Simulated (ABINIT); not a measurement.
Runs of ABINIT 10.8.3 (patched build) on PIr2. Symmetry: Fm-3m, No. 225, cubic system. The conventional cell has a = 5.535 Å, b = 5.535 Å, c = 5.535 Å, α = 90.00°, β = 90.00°, γ = 90.00°. Ir (site symmetry -43m) has 4 P at 2.40 Å as nearest neighbours. P (site symmetry m-3m) has 8 Ir at 2.40 Å as nearest neighbours. 

```tsv
task	level	potentials or basis	k mesh	cutoff (eV)	fine-grid cutoff	mesh quality	gap on the mesh (eV)	pressure (GPa)
band structure	LDA-PZ	JTH PAW LDA v2.0	8 × 8 × 8	544	1088.46 eV	not flagged	none	(b)
band structure	PBEsol	JTH PAW PBE v2.0	8 × 8 × 8	544	1088.46 eV	not flagged	none	0.4
single point	LDA	JTH PAW LDA v2.0	3 × 3 × 3	544	1088.46 eV	coarse	none	-4.2
single point	r2SCAN	JTH PAW PBE v2.0	3 × 3 × 3	653	1251.72 eV	coarse	none	3.9
single point	r2SCAN	JTH PAW PBE v2.0	6 × 6 × 6	653	1251.72 eV	not flagged	none	(a)
```

Alike in all rows: no spin polarisation; cell as given; smearing fermi-dirac 0.05 eV.

Problem. Estimate the missing entries.

Solution. (a) 3.5; (b) -4.9.

Caveats: some runs use coarse meshes; the PAW data sets were made with another functional, which shifts forces and pressure a little (some runs); spin-orbit coupling is left out, which moves the levels of the heavy elements (some runs).

A k mesh can miss the band edges, and the runs leave out spin-orbit coupling on Ir.

A gap of «none» marks a metal or a gap under the smearing width.

Wall time of the runs with 3 atoms in the input: LDA single point, 5.2 s; r2SCAN single point (2 runs), 35 to 93 s each; LDA-PZ band structure, 1.7 min; PBEsol band structure, 2.1 min. They ran on one thread of Arm Neoverse V1. Launch command: `abinit run.abi > log 2>&1`. The times give a sense of scale, and aren't a controlled comparison. The hosts were shared, so the times are rough.
